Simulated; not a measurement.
Crystal: InPd.

```
CELL_PARAMETERS angstrom
3.27188 0.00000 0.00000
0.00000 3.27188 0.00000
0.00000 0.00000 3.27188
ATOMIC_POSITIONS crystal
In 0.00000 0.00000 0.00000
Pd 0.50000 0.50000 0.50000
```

The cell comes from a database or a generator and needn't be the stable form of this composition.

Base run:

- Program: an electronic-structure code
- Functional: PBEsol
- Potentials or basis: all-electron LAPW, scalar-relativistic
- Cutoff: 250 eV (chosen from the basis error)
- Basis error allowed: 0.001 eV/atom
- k mesh: 8 × 8 × 8
- Occupations: fermi-dirac, width 0.05 eV
- Spin: no spin polarisation

Its results: pressure -3.0 GPa.

Problem. After a change of settings the same cell gave: pressure -0.5 GPa. Which change was it?
A. functional from PBEsol to r2SCAN
B. functional from PBEsol to PBE
C. functional from PBEsol to LDA

Solution. A.

Time and hardware: 4 timed runs behind this (inputs of 2 atoms) took 18 to 23 s of wall time each, on one thread of Arm Neoverse V1. The hosts were shared, and the program was a development build.
